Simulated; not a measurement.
CaC2 (R-3m) from a database of computed structures, relaxed with r2SCAN: space group R-3m (No. 166), trigonal; conventional cell a = 3.862 Å, c = 11.783 Å, 16.91 Å³ an atom. Around Ca lie 6 C at 2.60 Å; around C lie 1 C at 1.25 Å and 3 Ca at 2.60 Å. One-shot G0W0@r2SCAN in a PAW code on a 4×4×4 mesh (contour deformation, no spin-orbit coupling), from an r2SCAN gap of 3.099 eV over the mesh points (the G0W0 gap is indirect on the mesh); the number N of bands summed and the screening cutoff rise together. Calculated for a static, non-magnetic cell.

```csv
N,cutoff (eV),1000/N,G0W0 gap (eV)
91,80,10.989,4.887
199,140,5.025,5.027
```

**Lay a straight line in 1000/N through these rows.** The slope is -0.0235 eV per unit of 1000/N and the intercept 5.145 eV.

**Predict the gap at N = 359 (210 eV).** 5.145 + (-0.0235) × 2.786 = 5.080 eV; the run gives 5.111 eV, +0.031 eV from the line.

**With that run's result added, what limit do the last two rows suggest?** Their slope is (5.111 − 5.027)/(2.786 − 5.025) = -0.0375, which meets 1/N = 0 at 5.22 eV, against 5.145 eV from the first line. The slope steepens, so 1/N isn't yet asymptotic and the true limit probably lies higher still; the k mesh isn't extrapolated.

Time and hardware: 3 timed runs behind this (inputs of 3 atoms) took 6.7 to 55 s of wall time each, on 2 threads of AMD EPYC 9R45 (Zen 5). Launch command: `dft run input.yaml --threads 2 --pin off --max-ram 3686MiB --backend cpu --events-out ev --progress --plain --runs-dir out`. The hosts were shared, so the times are rough. The program was a development build.
